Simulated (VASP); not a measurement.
**Sr3SnO under changes of volume**

One of the cells (27.380 Å³/atom); the others are scaled copies at fixed shape and fractional positions:

```
Sn Sr O
1.0
     5.15391    0.00000    0.00000
     0.00000    5.15391    0.00000
     0.00000    0.00000    5.15391
Sn Sr O
1 3 1
Direct
  0.00000 0.00000 0.00000
  0.50000 0.50000 0.00000
  0.50000 0.00000 0.50000
  0.00000 0.50000 0.50000
  0.50000 0.50000 0.50000
```

```yaml
Program: VASP 6.6.1
Functional: PBE
Potentials_or_basis: VASP PAW PBE potentials, release 64 (Sn_d, Sr_sv, O)
Cutoff: 520 eV
k_mesh: 5 × 5 × 5
Occupations: fermi-dirac, width 0.05 eV
Spin: no spin polarisation
```

```tsv
volume (Å³/atom)	energy over the lowest point (meV/atom)	pressure (GPa)
25.233	?	?
25.770	23.57	3.9
26.307	12.32	2.7
27.380	0.90	0.7
27.917	0.00	-0.2
28.454	1.89	-1.0
```

**Question.** What does the run at 25.233 Å³/atom give?

**Answer.** Energy over the lowest point 39.03 meV/atom; pressure 5.2 GPa.

Worked out: A Birch-Murnaghan fit of order 3 (a polynomial in V^(-2/3)) to the other rows has its minimum at 27.81 Å³/atom with B0 = V·E''(V) = 44 GPa and B' = 4.4. It gives 39.07 meV/atom at 25.233 Å³/atom, against the run's 39.03, and -dE/dV = 5.3 GPa, against 5.2.

Energies are extrapolated to zero smearing.

Timing: 6 timed runs behind this (PBE equation of state; inputs of 5 atoms) took 33 to 38 s of wall time each (median 36 s), on one MPI rank of AMD EPYC 9R45 (Zen 5). Launch command: `mpirun -np 1 vasp_std > vasp.out`. The hosts were shared, so the times are rough.
